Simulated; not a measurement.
Crystal: ThSb.

```
Th Sb
1.0
     0.00000    3.15900    3.15900
     3.15900    0.00000    3.15900
     3.15900    3.15900    0.00000
Th Sb
1 1
Direct
  0.00000 0.00000 0.00000
  0.50000 0.50000 0.50000
```

| Property | Result |
| --- | --- |
| Program | unnamed code |
| Task | relaxation of cell and atoms |
| Functional | revPBE |
| Potentials or basis | built-in PAW |
| Cutoff | 420 eV (not typed: the program's choice for these potentials) |
| k mesh | 7 × 7 × 7 |
| Occupations | fermi-dirac, width 0.05 eV |
| Spin | no spin polarisation |

At the start: volume 31.52 Å³/atom.

**Question.** How do energy, volume and symmetry change on relaxing?

**Answer.** It ends after 4 steps and the volume is 32.76 Å³/atom (+3.9 %); space group Fm-3m (No. 225, to 0.05 Å).

Step by step:
```
step  energy change (eV)  largest force (eV/Å)  volume (Å³)
   1              0.0000                0.0000        63.05
   2             -0.0229                0.0000        65.73
   3             -0.0231                0.0000        65.52
   4             -0.0234                0.0000        65.52
```

Final structure:
```xyz
2
Lattice="0.0000 3.1997 3.1997 3.1997 0.0000 3.1997 3.1997 3.1997 0.0000" Properties=species:S:1:pos:R:3 pbc="T T T"
Th    0.0000    0.0000    0.0000
Sb    3.1997    3.1997    3.1997
```

Caveat: the plane-wave basis is chosen anew once the cell has moved, so the energies of steps on either side of that aren't comparable; the PAW data sets come from PBE, with cores solved anew for the run's functional, which leaves a small shift of forces and pressure.

Cost: the revPBE cell relaxation behind this (2 atoms in its input) took 5.4 s of wall time on 2 threads of Arm Neoverse V1, with a peak memory of 0.37 GiB. Command: `dft run input.yaml --threads 2 --pin off --max-ram 5632MiB --backend cpu --events-out ev --progress --plain --runs-dir out`. The host was shared, so the time is rough. The program was a development build.
